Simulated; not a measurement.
## Migration of O in BeTe

These are results of DFT PBE, scalar-relativistic, plane waves, PAW, not measurements. Settings: 420 eV cutoff, 2×2×2 k-mesh, Gaussian smearing of 0.02 eV, no spin polarisation.

In a supercell of 16 host sites, interstitial O hops to an equivalent place, moving 0.78 Å between the relaxed ends. Climbing-image nudged elastic band at fixed cell with images 0 (start) to 4 (end), the path measured over all atoms, converged to 0.05 eV/Å; the order of the saddle wasn't checked, and the small cell leaves errors of about a tenth of an eV.

Spin-orbit coupling is left out, which matters for the bands and energies of heavy elements.

Start:

```
CELL_PARAMETERS angstrom
-5.66292 -5.66292 0.00000
-5.66292 0.00000 -5.66292
0.00000 -5.66292 -5.66292
ATOMIC_POSITIONS crystal
Be 0.51560 0.54398 0.47939
Be 0.00095 0.49761 0.49648
Be 0.47848 0.02984 0.47795
Be 0.97236 0.01009 0.53056
Be 0.49905 0.50096 0.99579
Be 0.00268 0.45575 0.03631
Be 0.65954 0.94397 0.91120
Be 0.99377 0.99904 0.01609
Te 0.11161 0.09003 0.17161
Te 0.62533 0.12814 0.10701
Te 0.12467 0.61930 0.12580
Te 0.63266 0.61330 0.12420
Te 0.11187 0.12791 0.63413
Te 0.50486 0.20572 0.63882
Te 0.15029 0.55778 0.65446
Te 0.62762 0.65647 0.62100
O 0.82160 0.91951 0.71242
```

Atom 17 jumps to (-9.860, -9.242, -8.687) Å.

Task: Give the energy along the band and the structure at its top.

Result:
```
image path (Å) E − E(0) (eV) O x (Å) O y (Å) O z (Å) force on O (eV/Å)
    0      0.00          0.000   -9.860   -8.687   -9.242               0.02
    1      2.38          0.158  -11.083   -8.137   -9.925               0.13
    2      4.77          0.871   -9.773   -8.527   -8.527               0.00
    3      7.15          0.158  -11.086   -9.926   -8.135               0.15
    4      9.54          0.000   -9.860   -9.242   -8.687               0.02
```

Barrier 0.87 eV. Image 2:
```
CELL_PARAMETERS angstrom
-5.66292 -5.66292 0.00000
-5.66292 0.00000 -5.66292
0.00000 -5.66292 -5.66292
ATOMIC_POSITIONS crystal
Be 0.52883 0.52883 0.47702
Be 0.01195 0.48655 0.50025
Be 0.48655 0.01195 0.50025
Be 0.98995 0.98995 0.51589
Be 0.50709 0.50709 0.99876
Be 0.01195 0.48655 0.01294
Be 0.48655 0.01195 0.01295
Be 0.99729 0.99729 0.00856
Te 0.11480 0.11480 0.14768
Te 0.62280 0.13332 0.12779
Te 0.13332 0.62280 0.12779
Te 0.63890 0.63890 0.11048
Te 0.11480 0.11480 0.63441
Te 0.54737 0.17225 0.64604
Te 0.17225 0.54737 0.64604
Te 0.63890 0.63890 0.62342
O 0.86288 0.86288 0.64297
```

Cost: 1 run of about 14 core-minutes, on Arm Neoverse V2 (shared hosts).